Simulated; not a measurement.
Ta:

```
Ta
1.0
    -1.65128    1.65128    1.65128
     1.65128   -1.65128    1.65128
     1.65128    1.65128   -1.65128
Ta
1
Direct
  0.00000 0.00000 0.00000
```

Program: an electronic-structure code. Alike in all runs: task band structure; potentials or basis all-electron LAPW, scalar-relativistic; no spin polarisation; cell as given; k mesh 11 × 11 × 11; cutoff (eV) 262; smearing fermi-dirac 0.05 eV; basis error allowed 0.001 eV/atom.

Problem. Order these runs on this cell by their pressure, lowest first.
A. level PBEsol
B. level LDA
C. level r2SCAN

Solution. B (-9.5 GPa), A (-4.4 GPa), C (-0.1 GPa).

Runs at the PBE level aren't shown here.

Cost: 3 timed runs behind this needed 6.8 to 10 s of wall time each, on one thread of Arm Neoverse V2. The hosts were shared, so the times are rough. The program was a development build.
